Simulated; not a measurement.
# SiO2: the cost of one run

Program: an electronic-structure code. Level of theory: DFT LDA, scalar-relativistic, plane waves, PAW. These are calculated values, not measurements.

3 further runs of the same task are left out: 3 set aside as unsound or not needed.

**1. Starting point**

Symmetry: P4_2/mnm, No. 136, tetragonal system. The conventional cell has a = 4.155 Å, b = 4.155 Å, c = 2.662 Å, α = 90.00°, β = 90.00°, γ = 90.00°. Si (site symmetry mmm) is surrounded by 6 O at 1.75 to 1.80 Å. Around O (site symmetry m2m) lie 3 Si at 1.75 to 1.80 Å.

As a file:

```cif
data_structure
_symmetry_space_group_name_H-M 'P 1'
_symmetry_Int_Tables_number 1
_cell_length_a 4.1548
_cell_length_b 4.1548
_cell_length_c 2.6615
_cell_angle_alpha 90.000
_cell_angle_beta 90.000
_cell_angle_gamma 90.000
_cell_volume 45.94
loop_
_atom_site_label
_atom_site_type_symbol
_atom_site_fract_x
_atom_site_fract_y
_atom_site_fract_z
_atom_site_occupancy
Si1 Si 0.50000 0.50000 0.50000 1
Si2 Si 0.00000 0.00000 0.00000 1
O1 O 0.69443 0.69443 0.00000 1
O2 O 0.19443 0.80557 0.50000 1
O3 O 0.30557 0.30557 0.00000 1
O4 O 0.80557 0.19443 0.50000 1
```

It goes back to an entry of the Materials Project, which need not be the stable form.

It is the result of an earlier relaxation at this level (volume 7.66 Å³/atom; gap on the mesh: 5.81 eV).

**2. The reference cell**

Reference values: F = -3445.4239 eV; pressure 0.00 GPa; largest force 0.001 eV/Å; gap on the mesh 5.81 eV. It was computed beforehand with the settings of the runs below.

**3. Breaking the symmetry**

Atom 5 moved 0.06 Å. Displacements in the unstrained cell, with the mean shift removed:

```tsv
atom	ux (Å)	uy (Å)	uz (Å)
Si1	-0.007	0.005	0.006
Si2	-0.007	0.005	0.006
O3	-0.007	0.005	0.006
O4	-0.007	0.005	0.006
O5	0.033	-0.026	-0.028
O6	-0.007	0.005	0.006
```

**4. Single point of the disturbed structure**

File input.yaml:

```yaml
crystal:
  lattice:
    - [4.1547670968, 0.0, 0.0]
    - [0.0, 4.1547670968, 0.0]
    - [0.0, 0.0, 2.6615051636]
  atoms:
    - { symbol: Si, position: [0.4984228209, 0.5012279837, 0.5020929859] }
    - { symbol: Si, position: [-0.0015771791, 0.0012279837, 0.0020929859] }
    - { symbol: O, position: [0.6928508554, 0.6956560182, 0.0020929859] }
    - { symbol: O, position: [0.1928508554, 0.8067999492, 0.5020929859] }
    - { symbol: O, position: [0.313457861, 0.2994320468, -0.0104649297] }
    - { symbol: O, position: [0.8039947864, 0.1956560182, 0.5020929859] }
basis:
  ecutwfc: 420
kpoints:
  mp_grid: { grid: [6, 6, 8] }
hamiltonian:
  xc: lda
scf:
  occupations: { method: gaussian, width: 0.05 }
output:
  forces: true
  stress: true
  eigenvalues: true
```

On the command line:

```console
$ dft run input.yaml --threads 1 --pin off --max-ram 2560MiB --backend cpu --events-out ev --progress --plain --runs-dir out
```

What time and memory should one allow on 1 thread of Arm Neoverse V2, shared host?

About 14 s, with a peak of 0.4 GiB.
